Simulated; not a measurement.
Space group Fd-3m:1 (No. 227). a = 6.865 Å, b = 6.865 Å, c = 6.865 Å, α = 90.00°, β = 90.00°, γ = 90.00°
```csv
atom,site,symmetry,x,y,z
Hf,8a,-43m,0.5000,0.0000,0.5000
Ni,16d,.-3m,0.1250,0.6250,0.1250
```

Equation of state of this HfNi₂ structure (not necessarily the ground state), with shape and atoms relaxed at each volume where symmetry leaves them free. It has no gap at any of these volumes. Theory: DFT r2SCAN, scalar-relativistic, plane waves, PAW.

Cutoff 500 eV; k points 10×10×10 on the computed 6-atom cell (Γ-centred); Gaussian smearing, width 0.10 eV; no spin polarisation.

| V (Å³/atom) | E − E(largest V) (meV/atom) | P (GPa) |
| --- | --- | --- |
| 12.670 | 6.27 | 13.69 |
| 13.074 | -18.72 | 6.28 |
| 13.479 | -26.45 | -0.02 |
| 13.883 | -19.48 | -5.39 |
| 14.287 | 0.00 | -9.96 |

Q: Fit a third-order Birch–Murnaghan equation to E(V).

A: V0 = 13.48 Å³/atom, B0 = 194 GPa, B0' = 4.3.

Spin-orbit coupling is left out, which matters for the bands of heavy elements.

Time and hardware: 5 of the runs behind this (inputs of 6 atoms) needed 39 s to 3.7 min of wall time each (median 42 s), on one thread of Arm Neoverse V1 or Arm Neoverse V2. The hosts were shared, and the program was a development build.
